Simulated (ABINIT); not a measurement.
A calculation with ABINIT 10.8.3 (patched build) of LaP2Ru2 (native input, structure from a POSCAR):

File run.abi:

```
# Pseudopotentials
pp_dirpath "./"
pseudos "La.GGA_PBE-JTH.xml, Ru.GGA_PBE-JTH.xml, P.GGA_PBE-JTH.xml"

# Structure
structure "poscar:POSCAR"
natom 5

# Plane-wave basis
ecut 20.0
pawecutdg 40.0

# k points
kptopt 1
ngkpt 9 9 9
nshiftk 1
shiftk 0.0 0.0 0.0

# Exchange and correlation
ixc 11

# Bands and occupations
nband 35
occopt 3
tsmear 0.00183747

# SCF cycle
nstep 100
tolvrs 1.0e-9

# Output
iomode 3
prtwf 0
prtden 0
prteig 0
prtebands 0
enunit 2
```

The input POSCAR:

```
LaP2Ru2
1.0
   -2.0127148974      2.0127148974      5.4756243684
    2.0127148974     -2.0127148974      5.4756243684
    2.0127148974      2.0127148974     -5.4756243684
La Ru P
1 2 2
Direct
    0.0000000000      0.0000000000      0.0000000000  La
    0.2500000000      0.7500000000      0.5000000000  Ru
    0.7500000000      0.2500000000      0.5000000000  Ru
    0.3549102400      0.3549102400      0.0000000000  P
    0.6450897600      0.6450897600      0.0000000000  P
```

Potentials or basis: JTH PAW PBE v2.0.

Run with:

```console
$ abinit run.abi > log 2>&1
```

The cell is a database's computed one.

Q: Write the same calculation in another form: ASE script, Cartesian positions.

A: As run:

File run.py:

```python
import json, os
import numpy as np
from ase.units import GPa
from ase.calculators.abinit import Abinit, AbinitProfile
from ase.io import read

atoms = read('LaP2Ru2.xyz')

profile = AbinitProfile(command='abinit', pp_paths=[os.path.abspath('pseudos')])
params = dict(
    pps='pawxml', xc='PBE',
    ecut=544.2277,
    pawecutdg=1088.4554,
    kptopt=1,
    ngkpt=[9, 9, 9],
    nshiftk=1,
    shiftk=[0.0, 0.0, 0.0],
    ixc=11,
    nband=35,
    occopt=3,
    tsmear=0.05,
    nstep=100,
    tolvrs=1e-09,
    prtwf=0,
    prtden=0,
)

atoms.calc = Abinit(profile=profile, directory='run', **params)
energy = atoms.get_potential_energy()
forces = atoms.get_forces()
stress = atoms.get_stress()
print(f'energy {energy:.6f} eV')
print('forces (eV/A)')
print(np.round(forces, 5))
print('stress (GPa, Voigt, tension positive)', np.round(stress / GPa, 4))
json.dump(dict(energy=energy, forces=forces.tolist(), stress=stress.tolist(), cell=atoms.cell.tolist(), frac=atoms.get_scaled_positions(wrap=False).tolist()), open('results.json', 'w'))
```

LaP2Ru2.xyz

```xyz
5
Lattice="-2.0127148974 2.0127148974 5.4756243684 2.0127148974 -2.0127148974 5.4756243684 2.0127148974 2.0127148974 -5.4756243684" Properties=species:S:1:pos:R:3 pbc="T T T"
La     0.0000000000      0.0000000000      0.0000000000
Ru     2.0127148974      0.0000000000      2.7378121842
Ru     0.0000000000      2.0127148974      2.7378121842
P      0.0000000000      0.0000000000      3.8867103175
P      0.0000000000      0.0000000000      7.0645384193
```

Potentials or basis: JTH PAW PBE v2.0.

Launch:

```bash
$ python run.py
```

Both were run:

|  | native input, structure from a POSCAR | ASE script, Cartesian positions |
| --- | --- | --- |
| Pressure | 2.3 GPa | 2.3 GPa |
| Largest force | 0.398 eV/Å | 0.398 eV/Å |
| Band gap on the k mesh | none (metal or under the smearing width) | none (metal or under the smearing width) |
| Valence electrons inside the program's atomic spheres | La 7.91; Ru 13.87; P 1.59 | La 7.91; Ru 13.87; P 1.59 |

Keys that steer only the numerical path or the files written may differ.

Cost: two timed runs behind this (PBE single point; inputs of 5 atoms) took 11 min of wall time each, on one thread of Arm Neoverse V1. The hosts were shared with other jobs.
